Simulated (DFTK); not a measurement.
Set up this calculation in DFTK 0.8.2, as the native input.

```yaml
Task: single point
Functional: PBE
Potentials_or_basis: dojo.nc.sr.pbe.v0_4_1.standard.upf (PBE)
Cutoff: 1034 eV
k_mesh: 10 × 10 × 10
Occupations: fermi-dirac, width 0.05 eV
Spin: no spin polarisation
Valence_electrons: B 3, Zr 12
SCF_tolerance_on_the_density: 1e-06
```

Crystal: ZrB.

```
Zr B
1.0
     0.00000    2.32500    2.32500
     2.32500    0.00000    2.32500
     2.32500    2.32500    0.00000
Zr B
1 1
Direct
  0.99841 0.00989 0.00417
  0.50243 0.49132 0.51522
```

The cell isn't the ideal one: atoms moved at random, drawn with an rms of 0.05 Å.

The input as run:

run.jl

```julia
using DFTK
using PseudoPotentialData
using Unitful, UnitfulAtomic
using LinearAlgebra, Printf
include("save.jl")
disable_threading()

# lattice vectors are the columns
lattice = austrip(1u"Å") * [           0.0          2.325          2.325;
                    2.325            0.0          2.325;
                    2.325          2.325            0.0]
symbols   = [:Zr, :B]
positions = [[-0.001592, 0.009886, 0.00417],
             [0.502429, 0.491319, 0.515216]]
pseudopotentials = PseudoFamily("dojo.nc.sr.pbe.v0_4_1.standard.upf")
elements = Dict(s => ElementPsp(s, pseudopotentials) for s in unique(symbols))
atoms    = [elements[s] for s in symbols]

build_model(lattice, positions; symmetries=true) =
    model_DFT(lattice, atoms, positions;
              functionals=PBE(),
              temperature=austrip(0.05u"eV"),
              smearing=Smearing.FermiDirac(),
              symmetries)
Ecut  = 38.0  # hartree
kgrid = [10, 10, 10]
tol   = 1e-6
to_GPa = ustrip(uconvert(u"GPa", 1u"hartree/bohr^3"))

model = build_model(lattice, positions)
basis = PlaneWaveBasis(model; Ecut, kgrid)
display(basis)
scfres = self_consistent_field(basis;
                               tol,
                               nbandsalg=AdaptiveBands(model; n_bands_converge=12))
display(scfres.energies)
@printf "Fermi level: %.6f eV\n" ustrip(auconvert(u"eV", something(scfres.εF, NaN)))
forces = compute_forces_cart(scfres)
println("Forces (eV/Å)")
for (s, f) in zip(symbols, forces)
    @printf "%-3s %12.6f %12.6f %12.6f\n" s ustrip.(auconvert.(u"eV/Å", f))...
end
stress = compute_stresses_cart(scfres)
println("Stress (GPa)")
display(round.(stress * to_GPa; digits=4))
println("Levels at the first k-point (eV): ", round.(ustrip.(auconvert.(u"eV", scfres.eigenvalues[1][1:scfres.n_bands_converge])); digits=4))
save_scf!(scfres; forces, stress)
```

Potentials or basis: dojo.nc.sr.pbe.v0_4_1.standard.upf (PBE).

Launch:

```bash
$ julia --threads=1 run.jl  # save.jl only writes the numbers to a file and isn't shown; printed stress counts tension as positive; times include loading and compiling
```

Results of the run:

```json
{
  "Pressure": "34.7 GPa",
  "Largest force": "0.503 eV/Å",
  "Band gap on the k mesh": "none (metal or under the smearing width)"
}
```

It took 18 min on 1 thread of Intel(R) Xeon(R) Platinum 8488C (Sapphire Rapids), on a shared host, peak memory 6.4 GiB.
